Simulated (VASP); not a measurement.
Runs of VASP 6.6.1 on Fe. Symmetry: P6_3/mmc, No. 194, hexagonal system. Conventional cell: a = 2.434 Å, b = 2.434 Å, c = 3.842 Å, α = 90.00°, β = 90.00°, γ = 120.00°. Fe (site symmetry -6m2) is surrounded by 12 Fe at 2.38 to 2.43 Å. This isn't the form of Fe at room conditions, which is bcc.

```tsv
task	level	potentials or basis	spin	U	fixed moment (μB)	cell	k mesh	cutoff (eV)	smearing	LDAUTYPE	hund's J	ladder	other keys	gap on the mesh (eV)	pressure (GPa)	moment (μB)	V0 of scaled cells (Å³/atom)	B0 (GPa)
hyperfine couplings	PBE+D4+U	VASP PAW PBE potentials, release 64 (Fe)	collinear, ferrimagnetic start	Fe d U = 6 eV, J = 1.0 eV	-	P6_3/mmc, 9.86 Å³/atom	12 × 12 × 7	520	methfessel-paxton 0.2 eV	2	1	-	-	none	62.3	0.00	-	-
single point	PBE+U	VASP PAW PBE potentials, release 64 (Fe)	collinear, ferromagnetic start	Fe d U = 4 eV	-	atoms moved at random, drawn with an rms of 0.1 Å	12 × 12 × 7	520	methfessel-paxton 0.2 eV	-	-	-	-	none	70.3	5.50	-	-
band structure	PBEsol+D3+U	VASP PAW PBE potentials, release 64 (Fe)	collinear, ferromagnetic start	Fe d U = 2 eV, J = 0.5 eV	-	P6_3/mmc, 9.86 Å³/atom	12 × 12 × 7	500	methfessel-paxton 0.2 eV	1	0.5	-	-	-	-	5.02	-	-
single point	SCAN+D3+U	VASP PAW PBE potentials, release 64 (Fe)	collinear, antiferromagnetic start	Fe d U = 1 eV	-	volume scaled by 1.04	12 × 12 × 7	520	tetrahedron, uncorrected 0.005 eV	-	-	-	NELMIN = 8; ISMEAR = -4; SIGMA = 0.005	none	(c)	0.00	-	-
electron localisation function	revPBE+U	VASP PAW PBE potentials, release 64 (Fe_GW)	collinear, ferromagnetic start	Fe d U = 4 eV, J = 0.5 eV	-	P6_3/mmc, 9.86 Å³/atom	12 × 12 × 7	550	methfessel-paxton 0.1 eV	1	0.5	-	-	none	69.0	5.49	-	-
band structure	PBE+U	VASP PAW PBE potentials, release 64 (Fe_sv_GW)	collinear, ferromagnetic start	Fe d U = 3.5 eV	-	atoms moved at random, drawn with an rms of 0.05 Å	12 × 12 × 7	600	methfessel-paxton 0.1 eV	-	-	-	-	-	-	5.51	-	-
equation of state	PBE	VASP PAW PBE potentials, release 64 (Fe)	collinear, ferromagnetic start	-	-	P6_3/mmc, 9.86 Å³/atom	12 × 12 × 7	520	fermi-dirac 0.05 eV	-	-	-	-	-	-	-	(b)	289
equation of state	LDA	VASP PAW LDA potentials, release 64 (Fe)	collinear, ferromagnetic start	-	-	P6_3/mmc, 9.54 Å³/atom	10 × 10 × 6	520	fermi-dirac 0.05 eV	-	-	gaps	-	-	-	-	9.54	348
optical spectrum	revPBE+U	VASP PAW PBE potentials, release 64 (Fe)	collinear, ferromagnetic start	Fe d U = 4.5 eV	-	P6_3/mmc, 9.86 Å³/atom	12 × 12 × 7	520	tetrahedron	-	-	-	-	none	76.6	5.58	-	-
band structure	LDA+U	VASP PAW LDA potentials, release 54 (Fe)	collinear, antiferromagnetic start	Fe d U = 8 eV, J = 1.0 eV	0	P6_3/mmc, 9.86 Å³/atom	12 × 12 × 7	500	methfessel-paxton 0.1 eV	2	1	-	-	-	-	0.00	-	-
equation of state	PBEsol	VASP PAW PBE potentials, release 64 (Fe)	collinear, ferromagnetic start	-	-	P6_3/mmc, 9.8 Å³/atom	10 × 10 × 6	520	fermi-dirac 0.05 eV	-	-	gaps	-	-	-	-	9.80	(a)
```

Problem. Estimate the missing entries.

Solution. (a) 322; (b) 10.17; (c) 24.6.

Caveats: the U is typed as a test and isn't derived for this compound (some runs); the PAW data sets were made with another functional, which shifts forces and pressure a little (some runs); the pressure on the cell as given is tens of GPa (some runs); pairwise dispersion overbinds metals, which lowers pressure and volume (some runs); the cell was scaled at fixed shape and fractional positions, which overstates the stiffness of a crystal with free parameters, most of all of layers and chains (some runs); the cell as given lies far from equilibrium (some runs); tetrahedron occupations give inexact forces and stress in metals (some runs).

A gap of «none» marks a metal or a gap under the smearing width.

The runs don't all hold the same shells in valence.

Cost: 11 timed runs behind this (inputs of 2 atoms) took 67 s to 21 min of wall time each (median 3.1 min), on one MPI rank of AMD EPYC 7R13 (Zen 3) or Intel Xeon Platinum 8259CL (Skylake/Cascade Lake). For example: LDA+U band structure, 67 s; PBEsol+D3+U band structure, 88 s; PBEsol equation of state, 2.3 min; SCAN+D3+U single point, 3.1 min; PBE+U single point, 15 min; PBE+U band structure, 21 min. Launch command of the longest: `mpirun -np 1 vasp_std > vasp.out`. This isn't a like-for-like benchmark. The hosts were shared, so the times are rough.
